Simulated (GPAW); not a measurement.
Crystal: LaSe.

```
La Se
1.0
     0.00000    3.03000    3.03000
     3.03000    0.00000    3.03000
     3.03000    3.03000    0.00000
La Se
1 1
Direct
  0.00000 0.00000 0.00000
  0.50000 0.50000 0.50000
```

| Item | Value |
| --- | --- |
| Program | GPAW 26.7.0 |
| Task | single point |
| Functional | PBE |
| Potentials or basis | GPAW PAW data sets (gpaw-data 1.2.1) |
| Cutoff | 800 eV |
| Basis | pw |
| k mesh | 8 × 8 × 8 |
| Occupations | fermi-dirac, width 0.05 eV |
| Spin | no spin polarisation |

On this cell: pressure 1.8 GPa; largest force zero by symmetry; band gap on the k mesh none (metal or under the smearing width).

The same run follows on a disturbed copy (atoms moved at random, drawn with an rms of 0.05 Å):

```
CELL_PARAMETERS angstrom
0.00000 3.03000 3.03000
3.03000 0.00000 3.03000
3.03000 3.03000 0.00000
ATOMIC_POSITIONS crystal
La 0.00798 0.00200 0.98853
Se 0.49705 0.49449 0.50852
```

Task: What changes?

Result: The energy (extrapolated to zero smearing) moves by +8.3 meV/atom; pressure 1.9 GPa; largest force 0.456 eV/Å; band gap on the k mesh none (metal or under the smearing width).

Forces on the atoms (eV/Å):
```
La   0.236  0.171 -0.351
Se  -0.236 -0.171  0.351
```

Stress tensor (GPa, compression positive):
```
 1.87 -0.03  0.05
-0.03  1.82  0.04
 0.05  0.04  2.00
```

Caveats: one-centre terms of the f shell are cut off.

Of two timed runs behind this (PBE single point; inputs of 2 atoms), the shorter needed 34 s of wall time and the longer 5.1 min, on one thread of Arm Neoverse V1 or Intel Xeon Platinum 8259CL (Skylake/Cascade Lake). The hosts were shared with other jobs, which can slow a run.
